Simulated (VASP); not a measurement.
Input of a VASP 6.6.1 run:

File INCAR:

```
SYSTEM = ZnGeN2
PREC = Accurate ; ENCUT = 600
EDIFF = 1E-7 ; ISMEAR = 0
SIGMA = 0.03 ; LREAL = .FALSE.
LASPH = .TRUE. ; NELM = 80
ALGO = Normal ; ISIF = 3
LWAVE = .FALSE. ; LCHARG = .FALSE.
GGA = PE ; IBRION = 2
NSW = 90 ; EDIFFG = -0.005
LUSENCCL = .FALSE.
```

File KPOINTS:

```
regular mesh
0
G
  6 4 6
  0 0 0
```

Contents of POSCAR:

```
ZnGeN2                                  
1.0
    5.5092676859      0.0000000000      0.0000000000
    0.0000000000      6.4956840208      0.0000000000
    0.0000000000      0.0000000000      5.2486264775
  Zn              Ge              N             
     4     4     8
Direct
     0.0842590908964831    0.6246232648249828    0.9992920113996573
     0.9157409091035170    0.3753767351750175    0.4992920113996573
     0.4157409091035169    0.1246232648249825    0.4992920113996573
     0.5842590908964830    0.8753767351750172    0.9992920113996573
     0.0763020335502303    0.1254805679299012    0.9999667897461519
     0.9236979664497698    0.8745194320700986    0.4999667897461521
     0.4236979664497697    0.6254805679299014    0.4999667897461521
     0.5763020335502302    0.3745194320700989    0.9999667897461519
     0.0658089686310391    0.1101819192148800    0.3586642588200047
     0.9341910313689609    0.8898180807851200    0.8586642588200047
     0.4341910313689611    0.6101819192148800    0.8586642588200047
     0.5658089686310391    0.3898180807851200    0.3586642588200047
     0.0981038976096302    0.6401464692796339    0.3920769400341858
     0.9018961023903697    0.3598535307203660    0.8920769400341858
     0.4018961023903697    0.1401464692796341    0.8920769400341858
     0.5981038976096303    0.8598535307203661    0.3920769400341858
```

Potentials or basis: VASP PAW PBE potentials, release 64 (Zn, Ge_d, N).

The run is started by

```bash
$ cat potpaw_PBE.64/Zn/POTCAR potpaw_PBE.64/Ge_d/POTCAR potpaw_PBE.64/N/POTCAR > POTCAR
$ mpirun -np 1 vasp_std > vasp.out
```

(1) Estimate the relaxed cell.

(2) Predict the band gap on the k mesh.

(3) Predict the relaxed volume.

(4) Predict the space group after relaxing (to 0.05 Å).

## Answers

(1) a = 5.509 Å, b = 6.495 Å, c = 5.248 Å, α = 90.00°, β = 90.00°, γ = 90.00°.

(2) 1.68 eV, direct.

(3) 11.73 Å³/atom.

(4) Pna2_1 (No. 33).

The PBE cell relaxation behind this (16 atoms in its input) needed 37 min (wall time) on one NVIDIA H100 GPU, with one MPI rank of AMD EPYC 7R13 (Zen 3). The host and GPU were shared with other jobs.
